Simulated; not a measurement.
## What DFT gives for SiO2

```
Si O
1.0
     5.09376    0.00000    0.00000
    -2.54688    4.41132    0.00000
     0.00000    0.00000    5.64169
Si O
3 6
Cartesian
  2.3441 0.0000 3.7613
  -1.1721 2.0301 1.8808
  1.3748 2.3812 0.0002
  1.4637 1.2224 4.4457
  3.3033 0.6564 2.5651
  2.8736 2.5325 0.6845
  0.3268 1.8788 1.1960
  -1.0832 3.1889 3.0766
  0.7564 3.7549 4.9572
```

Method: r2SCAN, no spin polarisation; PAW, plane waves to 500 eV, 6×6×5 Γ-centred mesh, fermi-dirac occupations (width 0.1 eV), atoms fixed.

Charges: Bader charges in e: Si +3.34, O -1.67. In the mean Si gives up most and O takes most.
Stress: The pressure is -15.0 GPa (compression positive), so with the atoms held at these fractions the cell would first shrink.
Band edges: Within 0.7 eV of the edges, the states project mainly on O p (97 %) below the gap and on Si s (53 %) and O s (22 %) above it.
Electronic structure: The gap is 5.80 eV, indirect (the least direct gap found is 6.03 eV). A semilocal functional usually gives too small a gap.

Origin: a database entry at a rescaled volume. Caveats: atoms or cell far from equilibrium.

Cost: the run behind this (9 atoms in its input) took 2.4 min of wall time on one thread (processor not recorded). The program was a development build.
